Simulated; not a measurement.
## Polymorphs of Y2Te3

All numbers below come from DFT PBE, scalar-relativistic, plane waves, PAW. All cells share a 420 eV cutoff and Γ-centred k meshes spaced at most 0.3 Å⁻¹ (0.19 for metals, 2π included).

These are static lattice energies at zero pressure. Only the structures computed here compete, so a lower one can exist. Weakly bound directions are ill-defined at this level, which has no dispersion term (Y2Te3 P-3m1). Spin–orbit coupling is left out. No run is spin-polarised.

| # | started from | space group | atoms | V (Å³/atom) | ΔE (meV/atom) | gap on mesh (eV) |
| --- | --- | --- | --- | --- | --- | --- |
| 1 | database cell | Fddd (No. 70) | 20 | 35.4 | 0 | 0.63 |
| 2 | A-type sesquioxide type, changed | P-3m1 (No. 164) | 5 | 37.6 | 67 | 1.14 |

The lowest structure: Space group Fddd (No. 70), orthorhombic, a = 8.766 Å, b = 12.343 Å, c = 26.167 Å. Y on Wyckoff site g (4 atoms of the primitive cell) has 6 Te at 3.08–3.10 Å; Y on Wyckoff site g (4 atoms of the primitive cell) is coordinated by 6 Te at 3.08–3.09 Å; Te on Wyckoff site e (4 atoms of the primitive cell) is coordinated by 4 Y at 3.09 Å; Te on Wyckoff site h (8 atoms of the primitive cell) is coordinated by 4 Y at 3.08–3.10 Å. Its energy against the elements is -1.449 eV/atom. Energies over the elements count from the lowest elemental structures computed at the same level, with no empirical corrections.

Space group Fddd:1 (No. 70). a = 8.766 Å, b = 12.343 Å, c = 26.167 Å, α = 90.00°, β = 90.00°, γ = 90.00°
```json
{"atom": "Y", "site": "16g", "symmetry": "..2", "x": "0.7500", "y": "0.7500", "z": "0.3329"}
{"atom": "Y", "site": "16g", "symmetry": "..2", "x": "0.7500", "y": "0.2500", "z": "0.4993"}
{"atom": "Te", "site": "16e", "symmetry": "2..", "x": "0.5006", "y": "0.2500", "z": "0.2500"}
{"atom": "Te", "site": "32h", "symmetry": "1", "x": "0.0023", "y": "0.2503", "z": "0.4173"}
```

The second: Space group P-3m1 (No. 164), trigonal, a = 4.394 Å, c = 11.230 Å. Around Y lie 3 Te at 2.99 Å and 3 Te at 3.24 Å; around Te on Wyckoff site a (1 atom of the primitive cell) lie 6 Y at 3.24 Å; Te on Wyckoff site d (2 atoms of the primitive cell) is coordinated by 3 Y at 2.99 Å.

Time and hardware: 6 of the runs behind this (inputs of 2 to 20 atoms) took 7.2 s to 2.9 min of wall time each (median 12 s), on 1 to 4 threads of Intel Xeon 6975P-C (Granite Rapids) or Intel Xeon Platinum 8488C (Sapphire Rapids), where recorded. Launch command of the longest: `dft run input.yaml --threads 4 --pin off --max-ram 10240MiB --backend cpu --events-out ev --progress --plain --runs-dir out`. Some hosts were shared with other jobs. The program was a development build.
